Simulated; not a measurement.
# Two-dimensional strain map in GaP

These are results of an electronic-structure code, DFT PBE, scalar-relativistic, plane waves, PAW, not measurements. The runs took a 420 eV cutoff, a Γ-centred 9×9×4 mesh and Gaussian smearing (0.05 eV). No spin polarisation. Energies are free energies at this smearing, counted from the undisturbed cell; pressure is positive in compression.

The undisturbed cell (relaxed at this level; this wurtzite form isn't the usual structure):

```
Ga P
1.0
     3.88111    0.00000    0.00000
    -1.94056    3.36114    0.00000
     0.00000    0.00000    6.39368
Ga P
2 2
Direct
  0.66667 0.33333 0.49995
  0.33333 0.66667 0.99995
  0.66667 0.33333 0.87405
  0.33333 0.66667 0.37405
```

The cell is strained by p along both x and y and by q along z, fractional coordinates fixed. Points are written (p, q).

Energy above the undisturbed cell in meV/atom (a dash: not computed):

```csv
p \ q,-0.080,-0.040,0.000,0.040,0.080
-0.080,384.8,275.8,229.2,225.3,250.0
-0.040,178.1,83.5,50.5,59.4,96.4
0.000,107.5,23.5,0.0,17.7,–
```

Pressure in GPa:

| p \ q | -0.080 | -0.040 | 0.000 | 0.040 | 0.080 |
| --- | --- | --- | --- | --- | --- |
| -0.080 | 33.3 | 25.5 | 19.7 | 15.4 | 12.1 |
| -0.040 | 18.8 | 12.4 | 7.8 | 4.5 | 2.1 |
| 0.000 | 9.1 | 3.8 | 0.0 | -2.5 | – |

Gap on the k-mesh in eV:

| p \ q | -0.080 | -0.040 | 0.000 | 0.040 | 0.080 |
| --- | --- | --- | --- | --- | --- |
| -0.080 | 1.14 | 1.40 | 1.37 | 0.94 | 0.36 |
| -0.040 | 1.16 | 1.41 | 1.56 | 1.29 | 0.73 |
| 0.000 | 0.70 | 1.02 | 1.29 | 1.13 | – |

Time and hardware: 14 of the runs behind this (PBE single point; inputs of 4 atoms) needed 6.1 to 17 s of wall time each (median 7.3 s), on 1 to 2 threads of Intel Xeon at 2.5 GHz (Skylake/Cascade Lake), where recorded. Launch command of the longest: `dft run input.yaml --threads 2 --pin off --max-ram 5120MiB --backend cpu --events-out ev --progress --plain --runs-dir out`. Some hosts were shared, and the program was a development build.
